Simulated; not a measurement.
# Relaxation: ScSiAu

The command:

```bash
dft run input.yaml --threads 2 --pin off --max-ram 3584MiB --backend cpu --events-out ev --progress --plain --runs-dir out
```

The input file (plane waves):

```yaml
crystal:
  lattice:
    - [4.186192, 0.0, 0.0]
    - [-2.093096, 3.625349, 0.0]
    - [0.0, 0.0, 6.761316]
  atoms:
    - { symbol: Sc, position: [0.0, 0.0, 0.5] }
    - { symbol: Au, position: [0.6667, 0.3333, 0.2158] }
    - { symbol: Au, position: [0.6666, 0.3333, 0.7842] }
    - { symbol: Sc, position: [0.0, 0.0, 0.0] }
    - { symbol: Si, position: [0.3333, 0.6667, 0.297] }
    - { symbol: Si, position: [0.3334, 0.6667, 0.703] }
  symmetry: { tolerance: 0.0003 }
kpoints:
  mp_grid: { grid: [7, 7, 4], shift: [0, 0, 0] }
magnetization:
  spin_polarized: false
scf:
  occupations: { method: methfessel_paxton, width: 0.228 }
  lower_state_search: "off"
hamiltonian:
  pseudopotentials: { kind: paw }
  xc: pbe
basis:
  ecutwfc: 420
  fft_grid_basis: typed
relax:
  max_steps: 80
output:
  forces: true
  stress: true
  eigenvalues: true
  bader: true
  populations: true
  elf: true
  write_potential: true
  volumetric_format: npy
  dos:
    e_range: [-12, 8]
    de: 0.05
    projected: { site_lists: { Au: [Au], Sc: [Sc], Si: [Si] } }
checkpoint:
  read: saved_state
```

Origin of the cell: a database entry, scaled a little.

The saved state is a converged single point of the same cell.

Steps:

| step | ΔF (meV/atom) | max force component (eV/Å) | SCF iterations | step was |
| --- | --- | --- | --- | --- |
| 1 | 0.0 | 0.102 | 6 | accepted |
| 2 | -0.4 | 0.062 | 5 | accepted |
| 3 | -0.2 | 0.090 | 6 | rejected |
| 4 | -0.5 | 0.003 | 5 | accepted |

Step 1, with forces in eV/Å:

```xyz
6
Lattice="4.186 0.000 0.000 -2.093 3.625 0.000 0.000 0.000 6.761" Properties=species:S:1:pos:R:3:forces:R:3 pbc="T T T" step=1
Sc    0.000    0.000    3.381    0.000    0.000    0.000
Au    2.093    1.208    1.459    0.000    0.000    0.078
Au    2.093    1.208    5.302    0.000    0.000   -0.078
Sc    0.000    0.000    0.000    0.000    0.000    0.000
Si    0.000    2.417    2.008    0.000    0.000   -0.102
Si    0.000    2.417    4.753    0.000    0.000    0.102
```

Step 2, with forces in eV/Å:

```xyz
6
Lattice="4.186 0.000 0.000 -2.093 3.625 0.000 0.000 0.000 6.761" Properties=species:S:1:pos:R:3:forces:R:3 pbc="T T T" step=2
Sc    0.000    0.000    3.381    0.000    0.000    0.000
Au    2.093    1.208    1.468    0.000    0.000   -0.005
Au    2.093    1.208    5.293    0.000    0.000    0.005
Sc    0.000    0.000    0.000    0.000    0.000    0.000
Si    0.000    2.417    1.998    0.000    0.000   -0.062
Si    0.000    2.417    4.763    0.000    0.000    0.062
```

Step 4, with forces in eV/Å:

```xyz
6
Lattice="4.186 0.000 0.000 -2.093 3.625 0.000 0.000 0.000 6.761" Properties=species:S:1:pos:R:3:forces:R:3 pbc="T T T" step=4
Sc    0.000    0.000    3.381    0.000    0.000    0.000
Au    2.093    1.208    1.469    0.000    0.000   -0.001
Au    2.093    1.208    5.292    0.000    0.000    0.001
Sc    0.000    0.000    0.000    0.000    0.000    0.000
Si    0.000    2.417    1.985    0.000    0.000   -0.003
Si    0.000    2.417    4.776    0.000    0.000    0.003
```

| Quantity | Value |
| --- | --- |
| Free energy lowered by | 0.5 meV/atom |
| Final pressure | 6.18 GPa |
| Relaxation steps listed | 4 |

Caveats: no spin-orbit coupling, though heavy elements are present; the SCF threshold is looser than advised for a stress; the relaxation held the start's symmetry, so the end may be a saddle point; wide smearing.

The run took 44 s on 2 threads of Arm Neoverse V1, on a shared host, peak memory 0.42 GiB, from a saved density.
